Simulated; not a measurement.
Hf3Ge:

```
CELL_PARAMETERS angstrom
-2.09397 2.09397 4.63807
2.09397 -2.09397 4.63807
2.09397 2.09397 -4.63807
ATOMIC_POSITIONS crystal
Hf 0.50000 0.50000 0.00000
Hf 0.25000 0.75000 0.50000
Hf 0.75000 0.25000 0.50000
Ge 0.00000 0.00000 0.00000
```

The cell comes from a database or a generator and needn't be the stable form of this composition.

Base run:

| Item | Value |
| --- | --- |
| Program | unnamed code |
| Functional | r2SCAN |
| Potentials or basis | all-electron LAPW, scalar-relativistic |
| Cutoff | 227 eV (chosen from the basis error) |
| Basis error allowed | 0.002 eV/atom |
| k mesh | 9 × 9 × 9 |
| Occupations | fermi-dirac, width 0.05 eV |
| Spin | no spin polarisation |

Its results: pressure -1.7 GPa.

The run is repeated on the same cell with these changes: functional from r2SCAN to LDA. What comes out?

Pressure -8.3 GPa.

Wall times with 4 atoms in the input: LDA band structure, 89 s; r2SCAN band structure, 1.7 min. They ran on 2 threads of Arm Neoverse V2. This isn't a like-for-like benchmark. The hosts were shared with other jobs. The program was a development build.
